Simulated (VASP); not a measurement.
Here is a VASP 6.6.1 calculation.

INCAR

```
PREC = Accurate ; ENCUT = 600
EDIFF = 1E-6 ; ISMEAR = -1
SIGMA = 0.05 ; LREAL = F
LASPH = T ; NELM = 60
ALGO = Normal ; ISIF = 3
LWAVE = F ; LCHARG = F
GGA = B5 ; ALDAX = 1.0
AGGAX = 1.0 ; AGGAC = 1.0
ALDAC = 0.0 ; IBRION = 2
NSW = 60 ; EDIFFG = -0.02
```

KPOINTS

```
Automatic mesh
0
Gamma
  8 8 8
```

The input POSCAR:

```
Li2Se
1.0
    0.0000000000      3.0025000000      3.0025000000
    3.0025000000      0.0000000000      3.0025000000
    3.0025000000      3.0025000000      0.0000000000
Se Li
1 2
Direct
    0.0000000000      0.0000000000      0.0000000000
    0.7500000000      0.7500000000      0.7500000000
    0.2500000000      0.2500000000      0.2500000000
```

Potentials or basis: VASP PAW PBE potentials, release 64 (Se, Li_sv).

Run with:

```console
$ cat potpaw_PBE.64/Se/POTCAR potpaw_PBE.64/Li_sv/POTCAR > POTCAR
$ mpirun -np 1 vasp_std > vasp.out
```

Estimate the band gap on the k mesh.

3.25 eV, indirect (least direct gap 3.48 eV).

Estimate the space group after relaxing (to 0.05 Å).

Fm-3m (No. 225).

Estimate the relaxed volume.

18.68 Å³/atom.

Predict the relaxed cell.

a = 4.295 Å, b = 4.295 Å, c = 4.295 Å, α = 60.00°, β = 60.00°, γ = 60.00°.

Step by step:
```tsv
step	energy change (eV)	largest force (eV/Å)	pressure (GPa)	volume (Å³)
1	0.0000	0.0000	1.23	54.14
2	-0.0061	0.0000	0.54	55.23
3	-0.0077	0.0000	0.07	56.04
```

Caveat: the cutoff is under 1.25 times the usual one of these potentials, so pressure, stress and relaxed cells hold a basis-set (Pulay) error; the PAW data sets were made with another functional, which shifts forces and pressure a little. BLYP gives volumes clearly too large for solids.

Run time: the BLYP cell relaxation behind this (3 atoms in its input) took 68 s of wall time on one MPI rank of Intel Xeon Platinum 8375C (Ice Lake). The host was shared, so the time is rough.
